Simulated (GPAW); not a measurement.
**TePd in GPAW: the effect of target pressure**

The system is TePd.

```
CELL_PARAMETERS angstrom
4.15210 0.00000 0.00000
-2.07605 3.59582 0.00000
0.00000 0.00000 5.67190
ATOMIC_POSITIONS crystal
Te 0.66667 0.33333 0.75000
Te 0.33333 0.66667 0.25000
Pd 0.00000 0.00000 0.50000
Pd 0.00000 0.00000 0.00000
```

Alike in all runs:

* Program: GPAW 26.7.0
* Task: relaxation of cell and atoms
* Functional: PBEsol
* Potentials or basis: PAW data sets generated in the run's folder for this functional
* Cutoff: 600 eV
* Basis: pw
* k mesh: 5 × 5 × 3
* Occupations: fermi-dirac, width 0.05 eV
* Spin: no spin polarisation

Each run relaxes the cell or the atoms first.

| target pressure | target pressure | relaxed volume (Å³/atom) |
| --- | --- | --- |
| 0 GPa | - | 20.93 |
| 2 GPa | 2 GPa | 20.60 |
| 5 GPa | 5 GPa | ? |
| 10 GPa | 10 GPa | 19.48 |
| 20 GPa | 20 GPa | 18.47 |
| 30 GPa | 30 GPa | 17.69 |

Question: What does the run with target pressure 5 GPa give?

Answer: Relaxed volume 20.14 Å³/atom.

Worked out: In Murnaghan's law V^(-B') rises as a straight line in P. The other rows fit best with B' = 4.7, V0 = 20.94 Å³/atom and B0 = 117 GPa, which gives 20.14 Å³/atom at 5 GPa, against the run's 20.14.

Caveats: all runs use coarse meshes; the real-space grid changes only in steps as the cell moves; the volume moved by over 15 % at a fixed basis, so the end points are rough (some runs).

Cost: 6 timed runs behind this (PBEsol cell relaxation; inputs of 4 atoms) needed 2.3 to 4.1 min of wall time each (median 3.7 min), on one thread of Arm Neoverse V1. The hosts were shared with other jobs.
